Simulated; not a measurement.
# InSb: computed DOS

```cif
data_structure
_symmetry_space_group_name_H-M 'Pmm2'
_symmetry_Int_Tables_number 25
_cell_length_a 2.9190
_cell_length_b 5.6180
_cell_length_c 3.0660
_cell_angle_alpha 90.000
_cell_angle_beta 90.000
_cell_angle_gamma 90.000
_cell_volume 50.28
loop_
_atom_site_label
_atom_site_type_symbol
_atom_site_symmetry_multiplicity
_atom_site_Wyckoff_symbol
_atom_site_fract_x
_atom_site_fract_y
_atom_site_fract_z
_atom_site_occupancy
In1 In 1 a 0.00000 0.00000 0.00000 1
Sb1 Sb 1 b 0.00000 0.50000 0.75000 1
```

The runs use the primitive cell with vectors (2.919, 0.000, 0.000), (0.000, 5.618, 0.000), (0.000, 0.000, 3.066) Å, to which the k mesh refers.

The cell comes from COD entry 1540804, which wasn't checked; take it as a given geometry. Its inner coordinates are ideal values, not refined ones.

Spin–orbit coupling is left out, though it moves levels of the heavy atoms by tenths of an eV or more.

Level of theory: DFT, PBE, all-electron LAPW, scalar-relativistic.

Sampling and basis: a Γ-centred 12×7×12 k mesh, Fermi–Dirac smearing of 0.05 eV, basis error target 1 meV/atom, no spin polarisation.

States per eV and cell, averaged over 0.6 eV, from -9.4 to 2.4 eV, with energies (bin centres) from the Fermi level; empty bins are left out. 

```json
{"E (eV)": "-9.2", "total": "0.49"}
{"E (eV)": "-8.6", "total": "0.41"}
{"E (eV)": "-8.0", "total": "0.40"}
{"E (eV)": "-7.4", "total": "0.42"}
{"E (eV)": "-6.8", "total": "0.46"}
{"E (eV)": "-6.2", "total": "0.44"}
{"E (eV)": "-5.6", "total": "0.69"}
{"E (eV)": "-5.0", "total": "0.70"}
{"E (eV)": "-4.4", "total": "0.75"}
{"E (eV)": "-3.8", "total": "0.96"}
{"E (eV)": "-3.2", "total": "0.89"}
{"E (eV)": "-2.6", "total": "0.97"}
{"E (eV)": "-2.0", "total": "0.92"}
{"E (eV)": "-1.4", "total": "1.08"}
{"E (eV)": "-0.8", "total": "0.92"}
{"E (eV)": "-0.2", "total": "0.98"}
{"E (eV)": "0.4", "total": "0.84"}
{"E (eV)": "1.0", "total": "0.83"}
{"E (eV)": "1.6", "total": "0.97"}
{"E (eV)": "2.2", "total": "0.94"}
```

Time and hardware: the run behind this (2 atoms in its input) took 1.7 min (wall time) on one thread (processor not recorded). The program was a development build.
